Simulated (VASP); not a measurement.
GaAs:

```xyz
2
Lattice="-2.4781 2.6317 1.4848 2.4781 -2.6317 1.4848 2.4781 2.6317 -1.4848" Properties=species:S:1:pos:R:3 pbc="T T T"
As    0.0000    0.0000    2.8284
Ga    0.0000    2.6317    0.3031
```

Measurements of this composition are mostly on another form, of space group No. 216.

```yaml
Program: VASP 6.6.1
Task: single point
Functional: PBE
Potentials_or_basis: VASP PAW PBE potentials, release 64 (As, Ga_d)
Cutoff: 520 eV
k_mesh: 10 × 10 × 10
Occupations: fermi-dirac, width 0.05 eV
Spin: no spin polarisation
```

On this cell: pressure 0.0 GPa; largest force 0.014 eV/Å; band gap on the k mesh none (metal or under the smearing width).

The same run follows on a disturbed copy (atoms moved at random, drawn with an rms of 0.05 Å):

```
As Ga
1.0
    -2.47805    2.63170    1.48483
     2.47805   -2.63170    1.48483
     2.47805    2.63170   -1.48483
As Ga
1 1
Direct
  0.96374 0.95220 0.00011
  0.60108 0.09886 0.49446
```

**Question.** What does the disturbed cell give?

**Answer.** The energy (extrapolated to zero smearing) moves by +1.4 meV/atom; pressure 0.1 GPa; largest force 0.134 eV/Å; band gap on the k mesh none (metal or under the smearing width).

Forces on the atoms (eV/Å):
```
As   0.020 -0.131 -0.022
Ga  -0.020  0.131  0.022
```

Stress tensor (GPa, compression positive):
```
 0.44  0.00  0.09
 0.00 -0.36  0.05
 0.09  0.05  0.13
```

Cost: of two timed runs behind this (PBE single point; inputs of 2 atoms), the shorter took 91 s of wall time and the longer 4.9 min, on one MPI rank of Intel Xeon Platinum 8488C (Sapphire Rapids). Launch command: `mpirun -np 1 vasp_std > vasp.out`. The hosts were shared with other jobs, which can slow a run.
